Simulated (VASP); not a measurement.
Something may be wrong with this VASP 6.6.1 calculation of Mo4P3.

INCAR

```
PREC = Accurate
ENCUT = 520
EDIFF = 1E-7
ISMEAR = -1
SIGMA = 0.05
LREAL = False
LASPH = True
NELM = 3
ALGO = Fast
ISIF = 2
LWAVE = False
LCHARG = True
LMAXMIX = 4
LDIPOL = True
IDIPOL = 3
DIPOL = 0.5 0.5 0.500
GGA = PE
```

Contents of KPOINTS:

```
regular mesh
0
Gamma
  7 7 1
```

File POSCAR:

```
Mo4P3
1.0
    3.2230000534      0.0000000000      0.0000000000
   -1.6115000267      2.7911999227      0.0000000000
    0.0000000000      0.0000000000     24.5730000000
Mo P
4 3
Direct
    0.0000000000      0.0000000000      0.3052130387
    0.0000000000      0.0000000000      0.4350710129
    0.0000000000      0.0000000000      0.5649289871
    0.0000000000      0.0000000000      0.6947869613
    0.3333333333      0.6666666666      0.3701420258
    0.3333333333      0.6666666666      0.5000000000
    0.3333333333      0.6666666666      0.6298579742
```

Potentials or basis: VASP PAW PBE potentials, release 64 (Mo_sv, P).

Run with:

```console
$ cat potpaw_PBE.64/Mo_sv/POTCAR potpaw_PBE.64/P/POTCAR > POTCAR
$ mpirun -np 1 vasp_std > vasp.out
```

OUTCAR:

```text
PREC = Accurate
   ENCUT = 520
   EDIFF = 1E-7
   ISMEAR = -1
   LREAL = False
   LASPH = True
   NELM = 3
   ISIF = 2
   GGA = PE

 ion  position               nearest neighbor table
   1  0.000  0.000  0.305-   5 2.45   5 2.45   5 2.45   2 3.19
   2  0.000  0.000  0.435-   6 2.45   5 2.45   6 2.45   6 2.45   5 2.45   5 2.45   3 3.19   1 3.19

   3  0.000  0.000  0.565-   6 2.45   7 2.45   6 2.45   6 2.45   7 2.45   7 2.45   2 3.19   4 3.19

   4  0.000  0.000  0.695-   7 2.45   7 2.45   7 2.45   3 3.19
   5  0.333  0.667  0.370-   1 2.45   2 2.45   1 2.45   1 2.45   2 2.45   2 2.45
   6  0.333  0.667  0.500-   2 2.45   3 2.45   2 2.45   3 2.45   2 2.45   3 2.45
[... 561 lines left out ...]

 VOLUME and BASIS-vectors are now :
 -----------------------------------------------------------------------------
  energy-cutoff  :      520.00
  volume of cell :      221.06
      direct lattice vectors                 reciprocal lattice vectors
     3.223000053  0.000000000  0.000000000     0.310269930  0.179134427  0.000000000
    -1.611500027  2.791199923  0.000000000     0.000000000  0.358268855  0.000000000
     0.000000000  0.000000000 24.573000000     0.000000000  0.000000000  0.040695072

 POSITION                                       TOTAL-FORCE (eV/Angst)
 -----------------------------------------------------------------------------------
      0.00000      0.00000      7.50000         0.000000      0.000000      1.756062
      0.00000      0.00000     10.69100        -0.000000      0.000000      0.111348
      0.00000      0.00000     13.88200        -0.000000      0.000000     -0.111348
      0.00000      0.00000     17.07300        -0.000000     -0.000000     -1.756062
     -0.00000      1.86080      9.09550        -0.000000      0.000000     -2.226535
     -0.00000      1.86080     12.28650         0.000000     -0.000000      0.000000
     -0.00000      1.86080     15.47750         0.000000      0.000000      2.226535
 -----------------------------------------------------------------------------------
    total drift:                                0.000000     -0.000000      0.000000

  FREE ENERGIE OF THE ION-ELECTRON SYSTEM (eV)
  ---------------------------------------------------
  free  energy   TOTEN  =       -63.7116698759 eV

  energy  without entropy=      -63.6639221730  energy(sigma->0) =      -63.68779602

 vacuum level on the upper side and lower side of the slab         7.146         7.146
```

On the terminal:

```text
POSCAR found type information on POSCAR MoP
[... 25 lines left out ...]
 -----------------------------------------------------------------------------
```

Problem. What happened, and what is wrong with the input?

Solution. The run did not converge. The input holds a flaw that was put in on purpose: too few electronic steps (NELM = 3).

Of two timed runs behind this (inputs of 7 atoms; 1 unconverged or failed), the shorter lasted 9.5 s of wall time and the longer 2.6 min, on one MPI rank of Intel Xeon 6975P-C (Granite Rapids). The hosts were shared, so the times are rough.
